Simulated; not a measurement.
All numbers below come from DFT PBEsol, scalar-relativistic, plane waves, PAW.

Plane waves to 420 eV, a k mesh through Γ of 15×15×4 on the computed 4-atom cell and Gaussian smearing (0.10 eV); no spin polarisation.

```
Ca Zn
1.0
     3.52849    0.00000    0.00000
    -1.76424    3.05576    0.00000
     0.00000    0.00000   10.99832
Ca Zn
2 2
Direct
  0.66667 0.33333 0.64302
  0.33333 0.66667 0.35698
  0.33333 0.66667 0.88746
  0.66667 0.33333 0.11254
```

Q: Is this geometry at equilibrium? Which atom feels the largest force?

A: It isn't. Atom 1 (Ca) feels (0.00, 0.00, 0.60) eV/Å, 0.596 eV/Å in size, and symmetry-related atoms feel the same size.

Q: Give all forces and the stress.

A:
| atom | Fx | Fy | Fz |
| --- | --- | --- | --- |
| Ca1 | 0.000 | 0.000 | 0.596 |
| Ca2 | 0.000 | 0.000 | -0.596 |
| Zn3 | 0.000 | 0.000 | 0.152 |
| Zn4 | 0.000 | 0.000 | -0.152 |
Stress (GPa, compression positive):
```
-0.34  0.00  0.00
 0.00 -0.34  0.00
 0.00  0.00 -5.78
```

Timing: the PBEsol single point behind this (4 atoms in its input) took 13 s of wall time on one thread (processor not recorded). The program was a development build.
